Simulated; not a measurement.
# Collinear states of InCo$_{3}$N

These are results of an electronic-structure code, DFT r2SCAN, scalar-relativistic, plane waves, PAW, not measurements.

```yaml
crystal:
  lattice:
    - [3.82710, 0.00000, 0.00000]
    - [0.00000, 3.82710, 0.00000]
    - [0.00000, 0.00000, 3.82710]
  atoms:
    - { symbol: In, position: [0.00000, 0.00000, 0.00000] }
    - { symbol: Co, position: [0.50000, 0.50000, 0.00000] }
    - { symbol: Co, position: [0.50000, 0.00000, 0.50000] }
    - { symbol: Co, position: [0.00000, 0.50000, 0.50000] }
    - { symbol: N, position: [0.50000, 0.50000, 0.50000] }
```

```
plane-wave cutoff                               : 500 eV
Γ-centred k-mesh                                : 10×10×10
occupation rule                                 : Gaussian smearing, 0.1 eV
list of starting moments (μB, in atom order)    : 0 3 3 3 0
check for lower electronic states after the SCF : off
```

All runs keep this geometry, which isn't relaxed for the lowest state (largest force there 0.000 eV/Å, pressure -1.2 GPa; forces reach 0.47 eV/Å in another state) and needn't be a stable compound; relaxing each order would shift the differences by some 8 meV/atom, going by the pressures and a bulk modulus of about 150 GPa. A propagation vector, in units of the reciprocal vectors, doubles the cell, which takes an equally dense mesh. r2SCAN tends to overstate moments in metals, so a weak moment here may be absent in the real material. Site moments are spin moments in atom-centred spheres that scale with the neighbour distance. The states are those that the runs reached from these starts; a lower one can exist.

Starts tried: no spin; ferromagnetic; antiferromagnetic, doubled cell, propagation vector (0, 0, 1/2). Which state comes out lowest, and what are the moments?

The lowest state is ferromagnetic, reached from the start “ferromagnetic”, with site moments (μB) Co +1.07 (×3), N +0.15.

```csv
start,ends,energy above lowest (meV/atom),site moments (μB),gap on mesh (eV),P (GPa)
no spin,non-magnetic,134,none over 0.05,metal,-6.0
ferromagnetic,ferromagnetic,0.00,"Co +1.07 (×3), N +0.15",metal,-1.2
"antiferromagnetic, doubled cell, propagation vector (0, 0, 1/2)",antiferromagnetic,53.2,"Co +1.19, Co +0.99 (×2), N +0.07, Co -1.19",metal,-0.8
```

Cost: 3 runs of about 3.7 core-minutes in all, on Intel Xeon Platinum 8581C (Emerald Rapids) (shared hosts).